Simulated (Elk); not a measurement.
**Momentum density of MoS2 (R3m)**

```yaml
crystal:
  lattice:
    - [1.58000, 0.91221, 6.15000]
    - [-1.58000, 0.91221, 6.15000]
    - [0.00000, -1.82443, 6.15000]
  atoms:
    - { symbol: Mo, position: [0.00000, 0.00000, 0.00000] }
    - { symbol: S, position: [0.25000, 0.25000, 0.25000] }
    - { symbol: S, position: [0.41700, 0.41700, 0.41700] }
```

Level of theory, where no other is named: PBEsol, all-electron APW+lo in Elk 11.2.3 with local patches, scalar-relativistic. k mesh 8×8×8, Fermi-Dirac smearing of 0.027 eV, RKmax 7.5. Cell and positions are as listed in the database, not relaxed.

The momentum density of the 26 electrons in bands (cores left out) is summed up to 8 bohr⁻¹ and integrated over planes: J(p) = ∬ ρ(p) d²p⊥, in electrons a cell per bohr⁻¹, impulse approximation, no correlation correction.

Problem. What are the directional profiles (Cartesian directions)?

Solution. 

```json
{"p (bohr⁻¹)": "0.00", "J[x]": "12.111", "J[y]": "11.985", "J[z]": "12.089"}
{"p (bohr⁻¹)": "0.25", "J[x]": "11.423", "J[y]": "11.469", "J[z]": "11.545"}
{"p (bohr⁻¹)": "0.50", "J[x]": "10.027", "J[y]": "10.073", "J[z]": "9.938"}
{"p (bohr⁻¹)": "0.75", "J[x]": "7.932", "J[y]": "7.904", "J[z]": "7.813"}
{"p (bohr⁻¹)": "1.00", "J[x]": "5.369", "J[y]": "5.385", "J[z]": "5.395"}
{"p (bohr⁻¹)": "1.25", "J[x]": "3.209", "J[y]": "3.184", "J[z]": "3.211"}
{"p (bohr⁻¹)": "1.50", "J[x]": "1.901", "J[y]": "1.883", "J[z]": "1.965"}
{"p (bohr⁻¹)": "1.75", "J[x]": "1.186", "J[y]": "1.237", "J[z]": "1.249"}
{"p (bohr⁻¹)": "2.00", "J[x]": "0.856", "J[y]": "0.848", "J[z]": "0.832"}
{"p (bohr⁻¹)": "2.25", "J[x]": "0.612", "J[y]": "0.583", "J[z]": "0.576"}
{"p (bohr⁻¹)": "2.50", "J[x]": "0.418", "J[y]": "0.422", "J[z]": "0.412"}
{"p (bohr⁻¹)": "2.75", "J[x]": "0.298", "J[y]": "0.309", "J[z]": "0.309"}
{"p (bohr⁻¹)": "3.00", "J[x]": "0.248", "J[y]": "0.247", "J[z]": "0.245"}
{"p (bohr⁻¹)": "3.25", "J[x]": "0.206", "J[y]": "0.203", "J[z]": "0.204"}
{"p (bohr⁻¹)": "3.50", "J[x]": "0.173", "J[y]": "0.173", "J[z]": "0.173"}
{"p (bohr⁻¹)": "3.75", "J[x]": "0.152", "J[y]": "0.151", "J[z]": "0.149"}
{"p (bohr⁻¹)": "4.00", "J[x]": "0.134", "J[y]": "0.133", "J[z]": "0.133"}
```

Problem. How many electrons have |p| along the first direction under 4 bohr⁻¹, and how large is the anisotropy?

Solution. Twice the area under J[x] is 25.07 (the cutoff trims the planes, and the coarse grid in p adds an error of a per cent or so) of 26; the rest lies at higher momentum, in the tails that orthogonality to the cores and any tightly bound shells give, or beyond the cutoff. Against J[x], the largest difference is J[y] − J[x] near p = 0.00, -0.126, or -1.0 % of J(0).

Caveats: this read-out of Elk was held against a second program or published values on a few crystals only.

Cost: the Elk run behind this (3 atoms in its input, one SCF iteration) needed 3.8 min of wall time on 2 threads of Arm Neoverse V2. Launch command: `OMP_NUM_THREADS=2 elk`. The host was shared, so the time is rough.
